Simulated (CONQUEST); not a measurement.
Crystal: CdF2.

```xyz
6
Lattice="3.8099 0.0000 0.0000 0.0000 3.8099 0.0000 0.0000 0.0000 5.3880" Properties=species:S:1:pos:R:3 pbc="T T T"
Cd    0.0000    0.0000    0.0000
Cd    1.9049    1.9049    2.6940
F     0.0000    1.9049    1.3470
F     1.9049    0.0000    4.0410
F     0.0000    1.9049    4.0410
F     1.9049    0.0000    1.3470
```

```yaml
Program: CONQUEST 1.3
Task: single point
Functional: PBEsol
Potentials_or_basis: PseudoDojo NC PBEsol, DZP, grid cutoff 150 Ha
k_mesh: 7 × 7 × 5
Occupations: fermi-dirac, width 0.05 eV
Spin: no spin polarisation
```

On this cell: pressure 0.9 GPa; largest force zero by symmetry; band gap on the k mesh 2.94 eV.

The same run follows on a disturbed copy (atoms moved at random, drawn with an rms of 0.05 Å):

```xyz
6
Lattice="3.8099 0.0000 0.0000 0.0000 3.8099 0.0000 0.0000 0.0000 5.3880" Properties=species:S:1:pos:R:3 pbc="T T T"
Cd    0.0406    0.0039    0.0029
Cd    1.9455    1.9089    2.6969
F     0.0308    1.9289    1.3952
F     1.9358    0.0239    4.0892
F     1.8791    0.0703    1.3804
F     3.7841    1.9752    4.0744
```

What does the disturbed cell give?

The energy moves by +8.5 meV/atom; pressure 1.4 GPa; largest force 0.431 eV/Å; band gap on the k mesh 2.94 eV.

Forces on the atoms (eV/Å):
```
Cd  -0.212  0.264  0.227
Cd  -0.212  0.264  0.227
F   -0.068  0.041 -0.165
F   -0.068  0.041 -0.165
F    0.279 -0.321 -0.074
F    0.279 -0.321 -0.074
```

The forces don't sum to zero, so they hold noise of the program's grid.

Caveats: the box holds several primitive cells, so bands are folded and the points are those of the box's own zone; an odd mesh through Γ misses points on the zone boundary, where band edges often lie; the basis of atomic orbitals isn't converged, which shifts pressures, moduli and gaps; the run breaks the cell's symmetry a little (some runs).

Of two timed runs behind this (PBEsol single point), the shorter needed 3.3 min of wall time and the longer 3.4 min, on one thread of AMD EPYC 7571. Launch command: `OMP_NUM_THREADS=1 Conquest`. The hosts were shared with other jobs.
